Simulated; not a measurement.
## Donors, acceptors and traps in ZnSnO₃ (R-3)

Plane-wave DFT, PBE, scalar-relativistic PAW potentials, cutoff 420 eV, no spin-orbit coupling; collinear spin where a cell may carry moments. Host ZnSnO₃ (R-3), Kohn–Sham gap 1.32 eV. Supercells of the given numbers of host atoms, atoms relaxed at the host's cell, one site and start each; cells this small leave errors of tenths of an eV. Charged cells carry image-charge and alignment terms; levels count from the valence band top.

```csv
defect,host atoms,levels between neighbouring charges (eV)
Si on a Sn site (c),40,"(+1/0) under the valence top, (0/-1) over the conduction bottom"
Sr on a Sn site (c),40,"(0/-1) 0.38, (-1/-2) 0.84"
O vacancy (site f),40,"(+2/+1) over the conduction bottom, (+1/0) over the conduction bottom, (0/-1) over the conduction bottom"
```

Question: Which charge does each defect take with the Fermi level 0.1 eV inside either band edge, and what does it do to the carriers?

Answer: A charge q is lowest where E(q) + qE_F is least, so a level marks the Fermi energy at which two charges cost the same; where a level to a lower charge lies under the one before it, the charge between is skipped.
- Si on a Sn site (c): 0 near the valence top, 0 near the conduction bottom; neutral across this gap.
- Sr on a Sn site (c): 0 near the valence top, -2 near the conduction bottom; deep acceptor (the potential alignment is flagged as doubtful, which leaves tenths of an eV).
- O vacancy (site f): +2 near the valence top, +2 near the conduction bottom; donor with its level within 0.2 eV of the conduction band or above it (the potential alignment is flagged as doubtful, which leaves tenths of an eV).

Only the charges computed compete, so others of either sign may be missing and a defect may be amphoteric. A level outside the gap means that the carrier costs less in a host band than on the defect. Shallow levels can't be resolved in cells this small, and a functional that widens the gap moves the band edges away from deep levels, so a level near an edge here may be deep in the real crystal. Semilocal functionals also spread out holes that halides and oxides trap on one or two anions, so an impurity found neutral here can still trap a hole.

Cost: about 81 core-minutes for the runs cited, on Arm Neoverse V1, Intel Xeon 6975P-C (Granite Rapids), Intel Xeon Platinum 8488C (Sapphire Rapids) (shared hosts).